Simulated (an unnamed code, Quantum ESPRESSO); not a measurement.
This is a calculation of LaBi for Quantum ESPRESSO 7.5. 

pw.in

```
&CONTROL
  calculation = 'scf'
  prefix = 'pwscf'
  outdir = './tmp'
  pseudo_dir = './pseudo'
  tprnfor = .true.
  tstress = .true.
  disk_io = 'low'
/
&SYSTEM
  ibrav = 0
  nat = 2
  ntyp = 2
  ecutwfc = 110
  nbnd = 20
  occupations = 'smearing'
  smearing = 'fd'
  degauss = 0.00367493
/
&ELECTRONS
  conv_thr = 4d-10
  electron_maxstep = 120
  mixing_beta = 0.5
/
ATOMIC_SPECIES
Bi   208.9804 Bi.upf
La   138.9055 La.upf
CELL_PARAMETERS angstrom
   0.0000000000    3.2825000000    3.2825000000
   3.2825000000    0.0000000000    3.2825000000
   3.2825000000    3.2825000000    0.0000000000
ATOMIC_POSITIONS crystal
Bi     0.5000000000    0.5000000000    0.5000000000
La     0.0000000000    0.0000000000    0.0000000000
K_POINTS automatic
7 7 7 0 0 0
```

The input pp_density.in:

```
&INPUTPP
  prefix = 'pwscf'
  outdir = './tmp'
  filplot = 'density.dat'
  plot_num = 0
/
&PLOT
  nfile = 1
  filepp(1) = 'density.dat'
  iflag = 3
  output_format = 6
  fileout = 'density.cube'
/
```

Contents of pp_potential.in:

```
&INPUTPP
  prefix = 'pwscf'
  outdir = './tmp'
  filplot = 'potential.dat'
  plot_num = 11
/
&PLOT
  nfile = 1
  filepp(1) = 'potential.dat'
  iflag = 3
  output_format = 6
  fileout = 'potential.cube'
/
```

File pp_elf.in:

```
&INPUTPP
  prefix = 'pwscf'
  outdir = './tmp'
  filplot = 'elf.dat'
  plot_num = 8
/
&PLOT
  nfile = 1
  filepp(1) = 'elf.dat'
  iflag = 3
  output_format = 6
  fileout = 'elf.cube'
/
```

Potentials or basis: PseudoDojo 0.4.1 SR PBEsol standard.

Launch:

```bash
$ OMP_NUM_THREADS=1 mpirun -n 2 pw.x -nk 2 -in pw.in > pw.out
$ OMP_NUM_THREADS=1 mpirun -n 1 pp.x -in pp_density.in > pp_density.out
$ OMP_NUM_THREADS=1 mpirun -n 1 pp.x -in pp_potential.in > pp_potential.out
$ OMP_NUM_THREADS=1 mpirun -n 1 pp.x -in pp_elf.in > pp_elf.out
```

Task: Translate it to the unnamed code. Potentials or basis there: all-electron LAPW, scalar-relativistic.

Result: As run (cutoffs and basis follow the program's own potentials, and thresholds, step limits or extra output files can differ):

The input input.yaml:

```yaml
crystal:
  lattice:
    - [0.0, 3.2825, 3.2825]
    - [3.2825, 0.0, 3.2825]
    - [3.2825, 3.2825, 0.0]
  atoms:
    - { symbol: Bi, position: [0.5, 0.5, 0.5] }
    - { symbol: La, position: [0.0, 0.0, 0.0] }
kpoints:
  mp_grid: { grid: [7, 7, 7] }
scf:
  occupations: { method: fermi_dirac, width: 0.05 }
hamiltonian:
  xc: pbesol
  pseudopotentials: { kind: all_electron, lapw: { basis_error: 0.001 } }
output:
  forces: true
  stress: true
  eigenvalues: true
  populations: true
```

Potentials or basis: all-electron LAPW, scalar-relativistic.

Launch:

```console
$ dft run input.yaml --threads 2 --pin off --max-ram 6144MiB --backend cpu --events-out ev --progress --plain --runs-dir out
```

Both were run:

|  | Quantum ESPRESSO | unnamed code |
| --- | --- | --- |
| Pressure | -0.2 GPa | -0.1 GPa |

Where the unnamed code's input types no cutoff or centring, it takes its own default and a Γ-centred mesh.

Pressure is positive in compression.

Wall-clock times with 2 atoms in the input: PBEsol single point in the unnamed code, 3.3 s on 2 threads of Arm Neoverse V2. Time covers all that its run computed. The hosts were shared, so the times are rough. The unnamed code was a development build.
